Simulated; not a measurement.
Runs of the program on AlAu2. Symmetry: I4/mmm, No. 139, tetragonal system. The conventional cell has a = 3.343 Å, b = 3.343 Å, c = 8.798 Å, α = 90.00°, β = 90.00°, γ = 90.00°. Au (site symmetry 4mm) is surrounded by 5 Al at 2.73 to 3.02 Å and 5 Au at 2.75 to 2.88 Å. Around Al (site symmetry 4/mmm) lie 10 Au at 2.73 to 3.02 Å. The cell comes from a database or a generator and needn't be the stable form of this composition.

```csv
task,level,potentials or basis,cutoff (eV),basis error allowed,pressure (GPa),V0 of scaled cells (Å³/atom),B0 (GPa),largest force (eV/Å)
band structure,PBEsol,"all-electron LAPW, inner shells corrected to Dirac's equation",257,0.002 eV/atom,-2.2,-,-,0.06
band structure,PBEsol,"all-electron LAPW, scalar-relativistic",257,0.002 eV/atom,-2.3,-,-,0.06
equation of state,r2SCAN,"all-electron LAPW, scalar-relativistic",-,0.002 eV/atom,-,(b),151,-
equation of state,LDA,"all-electron LAPW, scalar-relativistic",-,0.002 eV/atom,-,(a),169,-
band structure,PBEsol,"all-electron LAPW, non-relativistic",258,0.002 eV/atom,18.4,-,-,0.55
band structure,PBEsol,all-electron PAW datasets made for the crystal,260,-,-2.3,-,-,0.06
```

Alike in all rows: no spin polarisation; cell as given; k mesh 11 × 11 × 11; smearing fermi-dirac 0.05 eV.

Task: Estimate the missing entries.

Result: (a) 15.75; (b) 16.39.

Caveats: the cell was scaled at fixed shape and fractional positions, which overstates the stiffness of a crystal with free parameters, most of all of layers and chains (some runs); relativity is left out, which matters for the heavier elements (some runs).

Not every run made on this cell is shown here.

Wall time of the runs with 3 atoms in the input: PBEsol band structure (4 runs), 12 to 48 s each on 2 threads of AMD EPYC 7R13 (Zen 3); LDA equation of state, 2 min on 2 threads of AMD EPYC 9R45 (Zen 5); r2SCAN equation of state, 2.2 min on 2 threads of AMD EPYC 9R45 (Zen 5). This isn't a like-for-like benchmark. The hosts were shared with other jobs. The program was a development build.
